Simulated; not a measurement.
Crystal: C.

```xyz
8
Lattice="2.5221 0.0000 0.0000 -1.2611 2.1842 0.0000 0.0000 0.0000 8.2371" Properties=species:S:1:pos:R:3 pbc="T T T"
C     1.2611    0.7281    6.9501
C     0.0000    1.4561    2.8315
C     1.2611    0.7281    5.4056
C     0.0000    1.4561    1.2870
C     0.0000    0.0000    7.4649
C     0.0000    0.0000    3.3463
C     0.0000    0.0000    4.8908
C     0.0000    0.0000    0.7722
```

This is a hexagonal form of diamond, not graphite.

Base run:

| Item | Value |
| --- | --- |
| Program | unnamed code |
| Functional | r2SCAN |
| Potentials or basis | all-electron LAPW, scalar-relativistic |
| Cutoff | 410 eV |
| Density cutoff | 1642 eV |
| Basis error allowed | 0.002 eV/atom |
| k mesh | 12 × 12 × 4 |
| Occupations | fermi-dirac, width 0.05 eV |
| Spin | no spin polarisation |

Its results: band gap on the k mesh 4.64 eV, indirect (least direct gap 5.44 eV); pressure -2.1 GPa; largest force 0.359 eV/Å.

The run is repeated on the same cell with these changes: functional from r2SCAN to PBEsol. What comes out?

Band gap on the k mesh 4.28 eV, indirect (least direct gap 5.13 eV); pressure -4.3 GPa; largest force 0.329 eV/Å.

r2SCAN gives the wider gap, since meta-GGAs in the generalised Kohn-Sham scheme recover part of the derivative discontinuity.

Not every run made on this cell is shown here.

Wall time of the runs with 8 atoms in the input: PBEsol band structure, 8.4 s; r2SCAN band structure, 9 s. They ran on 4 threads of Intel Xeon Platinum 8488C (Sapphire Rapids). Launch command: `dft run input.yaml --threads 4 --pin off --max-ram 12288MiB --backend cpu --events-out ev --progress --plain --runs-dir out`. This isn't a like-for-like benchmark. The hosts were shared, and the program was a development build.
